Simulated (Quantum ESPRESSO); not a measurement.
The system is K2Se.

```
CELL_PARAMETERS angstrom
0.00000 3.83800 3.83800
3.83800 0.00000 3.83800
3.83800 3.83800 0.00000
ATOMIC_POSITIONS crystal
Se 0.00000 0.00000 0.00000
K 0.75000 0.75000 0.75000
K 0.25000 0.25000 0.25000
```

Base run:

| Quantity | Value |
| --- | --- |
| Program | Quantum ESPRESSO 7.5 |
| Functional | AM05 |
| Potentials or basis | GBRV 1.5 PBE |
| Cutoff | 612 eV |
| Density cutoff | 4898 eV |
| k mesh | 4 × 4 × 4, shifted |
| Occupations | fermi-dirac, width 0.05 eV |
| Spin | no spin polarisation |

Its results: pressure 0.0 GPa; electronic dielectric tensor (diagonal) 3.27.

After a change of settings the same cell gave: pressure 0.9 GPa; electronic dielectric tensor (diagonal) 3.24. Which change was it?
A. functional from AM05 to WC
B. functional from AM05 to LDA; potentials or basis from GBRV 1.5 PBE to GBRV 1.5 LDA
C. functional from AM05 to BLYP
D. functional from AM05 to PBEsol; potentials or basis from GBRV 1.5 PBE to GBRV 1.5 PBEsol

C.

BLYP binds less tightly than AM05, so the same cell stands under more pressure.

Caveats: the potentials were made for another functional, which shifts forces and pressure.

Time and hardware: 5 timed runs behind this (inputs of 3 atoms) took 3 to 5.8 min of wall time each (median 5.5 min), on one thread of Arm Neoverse V1 or Intel Xeon 6975P-C (Granite Rapids). The hosts were shared, so the times are rough.
